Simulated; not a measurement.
# How much does the functional matter for the cell of HfGe2?

The starting cell is an entry of the Crystallography Open Database (1957):

```
Hf Ge
1.0
     1.90770   -7.50200    0.00000
     1.90770    7.50200    0.00000
     0.00000    0.00000    3.77980
Hf Ge
2 4
Direct
  0.89400 0.10600 0.25000
  0.10600 0.89400 0.75000
  0.25000 0.75000 0.25000
  0.75000 0.25000 0.75000
  0.55900 0.44100 0.25000
  0.44100 0.55900 0.75000
```

Atoms and cell were relaxed at zero pressure with plane-wave PAW DFT (one set of PAW datasets, made under PBE, for all functionals; 420 eV; 6×6×6 Γ-centred mesh, fermi-dirac occupations of width 0.100 eV; no spin polarisation, no spin-orbit coupling, no dispersion correction), keeping the symmetry (Cmcm, No. 63).

Q: What cells do LDA, PBEsol, PBE give?

A: The relaxed conventional cells:

```tsv
functional	a (Å)	b (Å)	c (Å)	volume (Å³/atom)
LDA	3.757	14.601	3.706	16.94
PBEsol	3.796	14.704	3.741	17.40
PBE	3.849	14.934	3.787	18.14
the entry	3.815	15.004	3.780	18.03
```

LDA gives the smallest volume and PBE the largest, 7.1 % more, the usual order, since LDA overbinds and PBE's gradient terms loosen the lattice. Against the entry's volume: LDA -6.1 %, PBEsol -3.5 %, PBE +0.6 %. No verdict is drawn from this: the entry is old or was flagged in a check, so the entry may be off as well as the functionals.

Caveats: each relaxation keeps the start's symmetry, so a distorted cell may lie lower; computed cells are at 0 K with fixed nuclei, while the entry holds thermal expansion, often some tenths of a per cent in volume and more in soft crystals.

Time and hardware: 4 timed runs behind this (inputs of 6 atoms) needed 82 s to 1.8 min of wall time each, on 2 threads of Arm Neoverse V1. Launch command: `dft run input.yaml --threads 2 --pin off --max-ram 5632MiB --backend cpu --events-out ev --progress --plain --runs-dir out`. The hosts were shared, so the times are rough. The program was a development build.
